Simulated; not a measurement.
Input and command of a plane-wave DFT calculation:

```yaml
crystal:
  lattice:
    - [5.007146, 0.0, 0.0]
    - [0.0, 5.007146, 0.0]
    - [0.0, 0.0, 2.876101]
  atoms:
    - { symbol: Ta, position: [0.0, 0.0, 0.5] }
    - { symbol: Ta, position: [0.5, 0.5, 0.0] }
    - { symbol: O, position: [0.714724, 0.285276, 0.5] }
    - { symbol: O, position: [0.285276, 0.714724, 0.5] }
    - { symbol: O, position: [0.214724, 0.214724, 0.0] }
    - { symbol: O, position: [0.785276, 0.785276, 0.0] }
basis:
  ecutwfc: 500
kpoints:
  mp_grid: { grid: [4, 4, 6] }
hamiltonian:
  xc: r2scan
scf:
  occupations: { method: gaussian, width: 0.2 }
output:
  forces: true
  stress: true
  eigenvalues: true
```

```bash
dft run input.yaml --threads 1 --pin off --max-ram 2560MiB --backend cpu --events-out ev --progress --plain --runs-dir out
```

Processor: Intel(R) Xeon(R) Processor @ 2.50GHz (Skylake/Cascade Lake), 1 thread, on a host shared with other jobs.

**Question.** Estimate time, memory and problem size.

**Answer.** About 12 s on 1 thread of Intel(R) Xeon(R) Processor @ 2.50GHz (Skylake/Cascade Lake) (shared host), peak memory 0.56 GiB. It solves 31 bands at 24 k points (the mesh reduced by symmetry) with about 1815 plane waves, in 7 SCF iterations.
